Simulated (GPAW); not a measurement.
Crystal: ZrC.

```xyz
2
Lattice="0.0000 2.3650 2.3650 2.3650 0.0000 2.3650 2.3650 2.3650 0.0000" Properties=species:S:1:pos:R:3 pbc="T T T"
Zr    2.3650    2.3650    2.3650
C     0.0000    0.0000    0.0000
```

```yaml
Program: GPAW 26.7.0
Task: relaxation of cell and atoms
Functional: PBEsol
Dispersion: D3(BJ)
Potentials_or_basis: PAW data sets generated in the run's folder for this functional
Cutoff: 800 eV
Basis: pw
k_mesh: 10 × 10 × 10
Occupations: fermi-dirac, width 0.05 eV
Spin: no spin polarisation
```

At the start: pressure -14.1 GPa; volume 13.23 Å³/atom.

**Question.** How do energy, volume and symmetry change on relaxing?

**Answer.** Over 4 steps the energy falls by 37.8 meV/atom and the volume is 12.40 Å³/atom (-6.3 %); space group Fm-3m (No. 225, to 0.05 Å).

The path:
```tsv
step	energy change (eV)	largest force (eV/Å)	pressure (GPa)	volume (Å³)
1	0.0000	0.0000	-14.12	26.46
2	-0.0469	0.0000	-9.14	25.80
3	-0.0754	0.0000	0.69	24.72
4	-0.0756	0.0000	-0.03	24.79
```

Final structure:
```
CELL_PARAMETERS angstrom
0.00000 2.31442 2.31442
2.31442 0.00000 2.31442
2.31442 2.31442 0.00000
ATOMIC_POSITIONS crystal
Zr 0.50000 0.50000 0.50000
C 0.00000 0.00000 0.00000
```

Caveat: the real-space grid changes only in steps as the cell moves; pairwise dispersion overbinds metals, which lowers pressure and volume.

Time and hardware: the PBEsol+D3(BJ) cell relaxation behind this (2 atoms in its input) took 1.9 min of wall time on one thread of Intel Xeon Platinum 8488C (Sapphire Rapids). The host was shared with other jobs, which can slow a run.
